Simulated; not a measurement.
# AgBr: two-dimensional strain map

Level of theory: DFT LDA, scalar-relativistic, plane waves, PAW. Settings: plane waves to 420 eV, k-mesh 10×10×10 (Γ-centred), Gaussian smearing 0.03 eV. No spin polarisation. Energies are free energies at this smearing, counted from the undisturbed cell; pressure is positive in compression.

Reference structure (as given, not relaxed at this level; it stands at -4.8 GPa):

```xyz
2
Lattice="0.0000 2.8861 2.8861 2.8861 0.0000 2.8861 2.8861 2.8861 0.0000" Properties=species:S:1:pos:R:3 pbc="T T T"
Ag    2.8861    2.8861    2.8861
Br    0.0000    0.0000    0.0000
```

The cell is strained by p along both x and y and by q along z, fractional coordinates fixed. Points are written (p, q).

Energy above the undisturbed cell in meV/atom (a dash: not computed):

| p \ q | -0.030 | -0.015 | 0.000 | 0.015 | 0.030 |
| --- | --- | --- | --- | --- | --- |
| -0.030 | -37.9 | -35.5 | -30.6 | -23.9 | -15.7 |
| -0.015 | -31.6 | -26.3 | -18.8 | -9.6 | 0.9 |
| 0.000 | -18.1 | -10.1 | 0.0 | 11.6 | 24.3 |
| 0.015 | 1.0 | 11.8 | 24.3 | 38.2 | 53.1 |
| 0.030 | 24.6 | 37.9 | 52.8 | 69.0 | 86.0 |

Pressure in GPa:

```
 p \ q  -0.030  -0.015  0.000  0.015  0.030
-0.030    -0.5    -1.4   -2.1   -2.7   -3.2
-0.015    -2.2    -3.0   -3.6   -4.2   -4.6
 0.000    -3.5    -4.3   -4.8   -5.3   -5.7
 0.015    -4.6    -5.3   -5.8   -6.2   -6.6
 0.030    -5.5    -6.1   -6.5   -6.9   -7.2
```

Gap on the k-mesh in eV:

```csv
p \ q,-0.030,-0.015,0.000,0.015,0.030
-0.030,0.38,0.33,0.28,0.24,0.20
-0.015,0.33,0.37,0.33,0.29,0.25
0.000,0.29,0.33,0.38,0.34,0.31
0.015,0.26,0.30,0.35,0.39,0.36
0.030,0.25,0.29,0.33,0.37,0.42
```

Timing: 25 of the runs behind this (LDA single point; inputs of 2 atoms) took 0.9 to 1.9 s of wall time each (median 1.8 s), on one thread (processor not recorded). Launch command: `dft run input.yaml --threads 1 --pin off --max-ram 1228MiB --backend cpu --events-out ev --progress --plain --runs-dir out`. The program was a development build.
